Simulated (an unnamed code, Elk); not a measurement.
## NiHg: near-edge spectrum at the Ni L3 edge

```
Ni Hg
1.0
     3.10170    0.00000    0.00000
     0.00000    3.10170    0.00000
     0.00000    0.00000    3.25815
Ni Hg
1 1
Direct
  0.50000 0.50000 0.50000
  0.00000 0.00000 0.00000
```

Atom numbers follow the list: Ni1, Hg2.

Conventional cell: a = 3.102 Å, b = 3.102 Å, c = 3.258 Å, α = 90.00°, β = 90.00°, γ = 90.00°. Ni (atom 1) is surrounded by 8 Hg at 2.73 Å and 4 Ni at 3.10 Å. Around Hg (atom 2) lie 8 Ni at 2.73 Å and 4 Hg at 3.10 Å.

Structure from Materials Project entry mp-1057320 (possibly hypothetical), not relaxed further.

Spin polarisation is left out, and whether a magnetic state lies lower isn't shown here.

Computed with Elk 11.2.3 with local patches, DFT, PBE, all-electron APW+lo, Dirac cores, scalar-relativistic bands with second-variational spin-orbit coupling.

Numerical set-up: a Γ-centred 11×11×10 k mesh, Fermi–Dirac smearing of 0.272 eV, R·Kmax = 8 on the mean sphere radius, lmax = 10, no spin polarisation; the unnamed code's LAPW agrees with Elk's plain run of this crystal in finding no gap (where the two part, Elk's levels and gaps are left out); Elk's second-variational spin–orbit coupling lacks p1/2 local orbitals, so p splittings of heavy atoms come out low, by 10 to 20 %.

The Ni 2p shell is put among the bands by a local orbital, and Im ε is summed over dipole transitions between independent particles: no core hole and no many-body shifts, Lorentzian width 0.27 eV, then smoothed by a Gaussian of σ = 0.45 eV. The mean is that of the xx, yy and zz components. Energies count from the threshold (the core level to the lowest empty state), 830 eV on the Kohn–Sham scale; measured edges lie higher. Transitions from the deeper spin–orbit partner start 17.3 eV higher and lie outside the range shown. Heights depend on the basis, and the smearing of the occupations adds weight just under the threshold. Peak positions grow less certain, by 1 to 2 eV, past some 12 eV over an onset, and fine ripples come from the finite k mesh.

Question: Where do the distinct peaks (prominence of 5 units or more within the range shown) of the orientation-averaged spectrum lie (height, with the largest as 100)?

Answer: 0.4 eV (100), 13.3 eV (32).

Question: Tabulate the spectrum, scaled to 100 at the maximum of the mean.

Answer: 
| E − threshold (eV) | mean | E ∥ x | E ∥ y | E ∥ z |
| --- | --- | --- | --- | --- |
| -1.4 | 29 | 29 | 29 | 28 |
| -0.7 | 65 | 66 | 66 | 64 |
| 0.1 | 97 | 98 | 98 | 94 |
| 0.8 | 94 | 94 | 94 | 92 |
| 1.6 | 72 | 71 | 71 | 72 |
| 2.3 | 60 | 59 | 59 | 61 |
| 3.0 | 52 | 52 | 52 | 53 |
| 3.8 | 43 | 44 | 44 | 43 |
| 4.5 | 35 | 35 | 35 | 35 |
| 5.3 | 32 | 32 | 32 | 31 |
| 6.0 | 30 | 29 | 29 | 30 |
| 6.8 | 27 | 27 | 27 | 27 |
| 7.5 | 27 | 27 | 27 | 27 |
| 8.3 | 26 | 26 | 26 | 26 |
| 9.0 | 26 | 26 | 26 | 26 |
| 9.7 | 25 | 25 | 25 | 25 |
| 10.5 | 26 | 26 | 26 | 26 |
| 11.2 | 27 | 27 | 27 | 28 |
| 12.0 | 29 | 29 | 29 | 29 |
| 12.7 | 31 | 31 | 31 | 32 |
| 13.5 | 32 | 32 | 32 | 32 |
| 14.2 | 29 | 30 | 30 | 28 |
| 15.0 | 26 | 26 | 26 | 26 |
| 15.7 | 29 | 29 | 29 | 29 |

Wall-clock times with 2 atoms in the input: unnamed code, 65 s on one thread of Arm Neoverse V1. The times give a sense of scale. Some hosts were shared with other jobs. The unnamed code was a development build.
